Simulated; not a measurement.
# CoCu2SiS4, several self-consistent solutions

```xyz
16
Lattice="-5.2644 5.2644 10.3160 2.6322 -2.6322 5.1580 2.6322 2.6322 -5.1580" Properties=species:S:1:pos:R:3 pbc="T T T"
Co    0.0000    0.0000    0.0000
Si    0.0000    0.0000    5.1580
Cu    0.0000    2.6322    2.5790
Cu    2.6322    0.0000    2.5790
S     1.4203    1.4203    1.2720
S    -1.2119    1.2119    3.8860
S     1.2119    1.2119    6.4300
S     1.2119   -1.2119    3.8860
Co   -2.6322    2.6322    5.1580
Si   -2.6322    2.6322   10.3160
Cu   -2.6322    5.2644    7.7370
Cu    0.0000    2.6322    7.7370
S    -1.2119    4.0525    6.4300
S    -3.8441    3.8441    9.0440
S    -1.4203    3.8441   11.5880
S    -1.4203    1.4203    9.0440
```

All energies were calculated with an electronic-structure code (PBE with U_eff = 3.3 eV on Co d (all-electron-ortho-atomic projectors); 420 eV; 3×6×6 Γ-centred mesh; fermi-dirac occupations of width 0.050 eV). The atoms are fixed and numbered as listed; spin is collinear, without spin-orbit coupling.

Different starts of the self-consistent cycle ended in different solutions. Their moments in μB:

| state | Co1 | Co9 | other atoms together | size of the net moment a cell |
| --- | --- | --- | --- | --- |
| A | 2.42 | 2.42 | 0.60 | 6.00 |
| B | 0.00 | 0.00 | 0.00 | 0.00 |
| C | 2.40 | -2.40 | 0.00 | 0.00 |

Site moments are taken in small spheres that don't touch (radius about 0.4 of the atom's shortest bond), so those of the magnetic atoms read low, and they needn't add up to the net moment. State B was run without spin polarisation.

Q: Which state has the lowest energy at zero smearing, and how far up are the others?

A: State C (antiparallel, compensated) is lowest; A (parallel moments) lies 1.9 meV above it, B (without moments) lies 248 meV above it, all counted an atom of the cell.

Q: What do states A and C say about the exchange?

A: Between A and C the moments keep their size (2.42 against 2.40 μB in the mean), so the difference mostly measures the exchange between the flipped sites: the antiparallel order gains 16 meV for each Co atom. The nearest flipped pair stands 5.26 Å apart. No flipped pair shares an anion, so the coupling runs over more than one atom.

Q: How much does the cell gain by forming moments?

A: 248 meV an atom of the cell, or 1980 meV for each Co atom, against state B, which has none. A run without spin would miss this and give wrong energies and forces. That state isn't the paramagnet, which keeps its moments, so this is no ordering energy, and a U raises it further by its penalty on part-filled orbitals.

The cell is that of a Crystallography Open Database entry, unchanged but doubled along one cell vector so that moments can oppose.

Caveats: only orders that fit this cell and collinear spins were tried, so the true order may need a larger cell or canted moments; atoms and cell are not relaxed, and each state would relax in its own way; the U is a value in common use, not computed for this crystal; the k mesh is coarse, so differences of a few meV are uncertain where a state is a metal; one start a pattern, so a lower state of the same pattern may exist; the atoms stand off equilibrium, with forces up to 0.5 eV/Å.
